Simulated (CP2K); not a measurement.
MoW:

```xyz
2
Lattice="2.7361 0.0000 0.0000 -0.9130 2.5793 0.0000 0.0000 0.0000 4.4866" Properties=species:S:1:pos:R:3 pbc="T T T"
W     0.9116    1.2896    2.2433
Mo    0.0000    0.0000    0.0000
```

The cell comes from a database or a generator and needn't be the stable form of this composition.

Base run:

- Program: CP2K 2026.2
- Functional: PBE
- Potentials or basis: POTENTIAL_UZH W GTH-SCAN-q14, Mo GTH-SCAN-q14; DZVP-MOLOPT-SR-GTH basis
- Density cutoff: 6123 eV
- k mesh: 10 × 10 × 6
- Occupations: fermi-dirac, width 0.05 eV
- Spin: no spin polarisation

Its results: band gap on the k mesh none (metal or under the smearing width); pressure -0.2 GPa.

Q: The run is repeated on the same cell with these changes: potentials or basis from POTENTIAL_UZH W GTH-SCAN-q14, Mo GTH-SCAN-q14; DZVP-MOLOPT-SR-GTH basis to POTENTIAL_UZH W GTH-PBE0-q14, Mo GTH-PBE0-q14; DZVP-MOLOPT-SR-GTH basis; potentials from W GTH-SCAN-q14 of POTENTIAL_UZH, Mo GTH-SCAN-q14 of POTENTIAL_UZH to W GTH-PBE0-q14 of POTENTIAL_UZH, Mo GTH-PBE0-q14 of POTENTIAL_UZH. What comes out?

A: Band gap on the k mesh none (metal or under the smearing width); pressure 2.1 GPa.

Caveats: the basis of atomic orbitals isn't converged, which shifts pressures, moduli and gaps; the potentials were made for another functional, which shifts forces and pressure (some runs).

Of two timed runs behind this (inputs of 2 atoms), the shorter took 2.3 min of wall time and the longer 2.4 min, on one thread of Arm Neoverse V1. Launch command: `OMP_NUM_THREADS=1 cp2k.psmp -i mow_charges.inp -o mow_charges.out`. The hosts were shared with other jobs.
